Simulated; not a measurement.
## Sn2Ir under changes of volume

One of the cells (21.217 Å³/atom); the others are scaled copies at fixed shape and fractional positions:

```xyz
3
Lattice="0.0000 3.1690 3.1690 3.1690 0.0000 3.1690 3.1690 3.1690 0.0000" Properties=species:S:1:pos:R:3 pbc="T T T"
Ir    0.0000    0.0000    0.0000
Sn    4.7535    4.7535    4.7535
Sn    1.5845    1.5845    1.5845
```

```yaml
Program: an electronic-structure code
Functional: LDA
Potentials_or_basis: built-in PAW
Cutoff: "420 eV (not typed: the program's choice for these potentials)"
k_mesh: 7 × 7 × 7
Occupations: fermi-dirac, width 0.05 eV
Spin: no spin polarisation
```

| volume (Å³/atom) | energy over the lowest point (meV/atom) | pressure (GPa) |
| --- | --- | --- |
| 19.944 | 16.39 | 6.6 |
| 20.368 | 3.87 | 3.1 |
| 20.792 | 0.00 | 0.1 |
| 21.217 | 3.46 | -2.4 |
| 21.641 | 13.15 | -4.6 |
| 22.065 | ? | ? |
| 22.490 | 47.69 | -8.3 |

**Question.** What does the run at 22.065 Å³/atom give?

**Answer.** Energy over the lowest point 28.11 meV/atom; pressure -6.5 GPa.

Worked out: A Birch-Murnaghan fit of order 3 (a polynomial in V^(-2/3)) to the other rows has its minimum at 20.79 Å³/atom with B0 = V·E''(V) = 136 GPa and B' = 6.8. It gives 28.16 meV/atom at 22.065 Å³/atom, against the run's 28.11, and -dE/dV = -6.6 GPa, against -6.5.

Energies are extrapolated to zero smearing.

Caveats: the PAW data sets come from PBE, with cores solved anew for the run's functional, which leaves a small shift of forces and pressure.

Run times: 7 timed runs behind this (LDA single point; inputs of 3 atoms) took 0.46 to 0.6 s of wall time each (median 0.5 s), on 2 threads of AMD EPYC 9R45 (Zen 5). Launch command: `dft run input.yaml --threads 2 --pin off --max-ram 5632MiB --backend cpu --events-out ev --progress --plain --runs-dir out`. The hosts were shared, and the program was a development build.
